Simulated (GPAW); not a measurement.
Runs of GPAW 26.7.0 on BaS. It takes space group Fm-3m (No. 225, cubic). The conventional cell has a = 6.388 Å, b = 6.388 Å, c = 6.388 Å, α = 90.00°, β = 90.00°, γ = 90.00°. Ba (site symmetry m-3m) has 6 S at 3.19 Å as nearest neighbours. S (site symmetry m-3m) is surrounded by 6 Ba at 3.19 Å. 

| task | level | potentials or basis | cell | k mesh | cutoff (eV) | smearing | optimizer | fmax | max steps | convergence | target pressure | gap on the mesh (eV) | pressure (GPa) | relaxed volume (Å³/atom) |
| --- | --- | --- | --- | --- | --- | --- | --- | --- | --- | --- | --- | --- | --- | --- |
| relaxation of cell and atoms | LDA | the program's PAW data sets (release 1.2.1) made for this functional, pw | relaxed | 7 × 7 × 7 | 600 | fermi-dirac 0.05 eV | BFGS | 0.02 eV/Å | 40 | density=1e-05 forces=0.0001 | - | 1.91 | 0.0 | 31.13 |
| relaxation of cell and atoms | revPBE | the program's PAW data sets (release 1.2.1) made for this functional, pw | relaxed to 20 GPa | 7 × 7 × 7 | 600 | fermi-dirac 0.05 eV | LBFGS | 0.01 eV/Å | 40 | density=1e-05 forces=0.0001 | 20 GPa | 1.72 | 20.0 | - |
| band structure | LDA | the program's PAW data sets (release 1.2.1) made for this functional, pw | as given | 7 × 7 × 7 | 600 | fermi-dirac 0.05 eV | - | - | - | - | - | (a) | -2.1 | - |
| relaxation of cell and atoms | PBEsol | PAW data sets generated in the run's folder for this functional, pw | relaxed | 7 × 7 × 7 | 600 | fermi-dirac 0.05 eV | LBFGS | 0.05 eV/Å | 100 | density=1e-05 forces=0.0001 | - | 2.04 | 0.0 | 32.02 |
| electron localisation function | BLYP | PAW data sets generated in the run's folder for this functional, pw | as given | 5 × 5 × 5 | 510 | fermi-dirac 0.01 eV | - | - | - | - | - | (b) | 3.4 | - |

Alike in all rows: no spin polarisation.

**Question.** Estimate the missing entries.

**Answer.** (a) 1.99; (b) 2.33.

Caveats: spin-orbit coupling is left out, which moves the levels of the heavy elements; an odd mesh through Γ misses points on the zone boundary, where band edges often lie (some runs); the real-space grid changes only in steps as the cell moves (some runs); the volume moved by over 15 % at a fixed basis, so the end points are rough (some runs); the cutoff is short for stress and forces, so pressures can be off by a GPa or more (some runs).

A k mesh can miss the band edges, and the runs leave out spin-orbit coupling on Ba.

Runs at the PBE level aren't shown here.

Timing: 5 timed runs behind this (inputs of 2 atoms) took 7.1 to 59 s of wall time each (median 53 s), on one thread of Arm Neoverse V1 or Arm Neoverse V2. For example: PBEsol cell relaxation, 47 s; LDA cell relaxation, 53 s; LDA band structure, 55 s; revPBE cell relaxation, 59 s. The times give a sense of scale, and aren't a controlled comparison. The hosts were shared with other jobs, which can slow a run.
